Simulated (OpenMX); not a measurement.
SiO2:

```
Si O
1.0
     5.06109    0.00000    0.00000
    -2.53054    4.38303    0.00000
     0.00000    0.00000    5.54050
Si O
3 6
Direct
  0.50000 0.00000 0.00000
  0.50000 0.50000 0.33333
  0.00000 0.50000 0.66667
  0.41726 0.20863 0.16667
  0.79137 0.20863 0.83333
  0.20863 0.41726 0.50000
  0.58274 0.79137 0.16667
  0.20863 0.79137 0.83333
  0.79137 0.58274 0.50000
```

The cell comes from a database or a generator and needn't be the stable form of this composition.

Base run:

```yaml
Program: OpenMX 3.8.5
Functional: PBE
Potentials_or_basis: OpenMX 2013 PBE set, Si7.0-s2p1d1, O6.0-s2p2, grid cutoff 400 Ry
k_mesh: 7 × 7 × 5
Occupations: fermi-dirac, width 0.05 eV
Spin: no spin polarisation
```

Its results: band gap on the k mesh 6.06 eV, indirect (least direct gap 6.32 eV); pressure 9.9 GPa; largest force 0.276 eV/Å.

Task: The run is repeated on the same cell with these changes: potentials or basis from OpenMX 2013 PBE set, Si7.0-s2p1d1, O6.0-s2p2, grid cutoff 400 Ry to OpenMX 2013 PBE set, Si7.0-s2p2d1, O6.0-s2p2d1, grid cutoff 400 Ry; k mesh from 7 × 7 × 5 to 5 × 5 × 5. What comes out?

Result: Band gap on the k mesh 6.10 eV, indirect (least direct gap 6.32 eV); pressure 9.1 GPa; largest force 0.738 eV/Å.

Caveats: the basis of atomic orbitals isn't converged, which shifts pressures, moduli and gaps; an odd mesh through Γ misses points on the zone boundary, where band edges often lie (some runs).

Wall-clock times with 9 atoms in the input: PBE band structure, 2.3 min on one thread of Arm Neoverse V1; PBE single point, 6.9 min on one thread of Intel Xeon Platinum 8259CL (Skylake/Cascade Lake). Launch command: `openmx SiO2.dat -nt 1 > SiO2.std`. Each time covers all that its run computed. The hosts were shared with other jobs, which can slow a run.
